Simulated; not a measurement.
EuIn (P4/mmm); U = 8 eV on Eu f.

```xyz
2
Lattice="3.7946 0.0000 0.0000 0.0000 3.7946 0.0000 0.0000 0.0000 4.3007" Properties=species:S:1:pos:R:3 pbc="T T T"
Eu    0.0000    0.0000    0.0000
In    1.8973    1.8973    2.1504
```

Geometry: a structure from the Materials Project; nothing is relaxed.

Settings: PBE, 10×10×9 k mesh, Fermi–Dirac smearing of 0.05 eV. PAW means the program on its default frozen-core files. Site moments are integrated in spheres about the atoms. Start moments (μB): Eu1 7. DFT+U (Dudarev's form): U = 8.0 eV on Eu f.

The self-consistent cycle went as follows.

| iteration | Harris–Foulkes energy less the last (meV) | density residual (eV) | M (μB) | ∫|m| (μB) |
| --- | --- | --- | --- | --- |
| 1 | 1999.313 | 2.2e+00 | 7.1542 | 7.1633 |
| 2 | 1240.690 | 8.8e-01 | 7.1696 | 7.1799 |
| 3 | 165.394 | 1.8e-01 | 7.1946 | 7.2063 |
| 4 | 17.735 | 6.6e-03 | 7.1850 | 7.2009 |
| 5 | 1.779 | 1.4e-03 | 7.1723 | 7.1894 |
| 6 | 0.096 | 9.7e-05 | 7.1702 | 7.1880 |
| 7 | 0.019 | 2.1e-05 | 7.1704 | 7.1883 |
| 8 | 0.014 | 1.6e-05 | 7.1702 | 7.1881 |
| 9 | -0.002 | 4.3e-06 | 7.1705 | 7.1884 |
| 10 | 0.000 | 8.1e-07 | 7.1706 | 7.1884 |
| 11 | 0.000 | 1.9e-07 | 7.1706 | 7.1885 |
| 12 | 0.000 | 1.8e-08 | 7.1706 | 7.1885 |

Site moments (μB): Eu1 6.99, In2 0.01. Cell moment 7.17 μB.

Spin–orbit coupling is left out although heavy atoms are present. In at least one run the program's final test of stability wasn't made or came to no verdict. With open f shells a run can end in a state that isn't the lowest. None of this fixes the real material's magnetic order: only patterns that fit the cell were computed, at zero temperature, with a functional that can overstate moments.

Run time: the run behind this (2 atoms in its input) took 28 s (wall time) on one thread of Intel Xeon 6975P-C (Granite Rapids), with a peak memory of 0.62 GiB. Command: `dft run input.yaml --threads 1 --pin off --max-ram 3072MiB --backend cpu --events-out ev --progress --plain --runs-dir out`. The host was shared with other jobs. The program was a development build.
